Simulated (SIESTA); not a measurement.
Runs of SIESTA 5.4.2 on Sc2C. The cell holds a slab with vacuum, 6 atoms: a = 3.333 Å, b = 3.333 Å, c = 23.108 Å, α = 90.00°, β = 90.00°, γ = 120.00°. 

```csv
level,potentials or basis,gap on the mesh (eV),largest force (eV/Å)
LDA,"PseudoDojo 0.4 standard (LDA files), DZP (energy shift 0.003 Ry; two zetas on semicore shells)",none,1.01
revPBE,"PseudoDojo 0.4 standard (PBE files), DZP (energy shift 0.003 Ry; two zetas on semicore shells)",none,0.65
PBEsol,"PseudoDojo 0.4 standard (PBEsol files), DZP (energy shift 0.003 Ry; two zetas on semicore shells)",none,0.73
PBE,"PseudoDojo 0.4 standard (PBE files), DZP (energy shift 0.003 Ry; two zetas on semicore shells)",none,0.64
WC,"PseudoDojo 0.4 standard (PBEsol files), DZP (energy shift 0.003 Ry; two zetas on semicore shells)",none,0.71
BLYP,"PseudoDojo 0.4 standard (PBE files), DZP (energy shift 0.003 Ry; two zetas on semicore shells)",none,0.62
PW91,"PseudoDojo 0.4 standard (PBE files), DZP (energy shift 0.003 Ry; two zetas on semicore shells)",none,(b)
AM05,"PseudoDojo 0.4 standard (PBEsol files), DZP (energy shift 0.003 Ry; two zetas on semicore shells)",none,(a)
RPBE,"PseudoDojo 0.4 standard (PBE files), DZP (energy shift 0.003 Ry; two zetas on semicore shells)",none,0.65
```

Alike in all rows: task single point; no spin polarisation; cell as given; k mesh 9 × 9 × 1; smearing fermi-dirac 0.05 eV; grid cutoff 800 Ry; energy shift 0.003 Ry.

Estimate the missing entries.

(a) 0.74; (b) 0.63.

Caveats: the basis of atomic orbitals isn't converged, which shifts pressures, moduli and gaps; the potentials were made for another functional, which shifts forces and pressure (some runs).

A gap of «none» marks a metal or a gap under the smearing width.

Run times: 9 timed runs behind this (inputs of 6 atoms) needed 3.2 to 4.3 min of wall time each (median 3.5 min), on one thread of Arm Neoverse V1. Of these: LDA single point, 3.2 min; AM05 single point, 3.5 min; revPBE single point, 3.5 min; PBE single point, 3.6 min; PW91 single point, 4 min; WC single point, 4.3 min. Launch command of the longest: `siesta < Sc2C.fdf > Sc2C.out 2>&1`. This isn't a like-for-like benchmark. The hosts were shared with other jobs, which can slow a run.
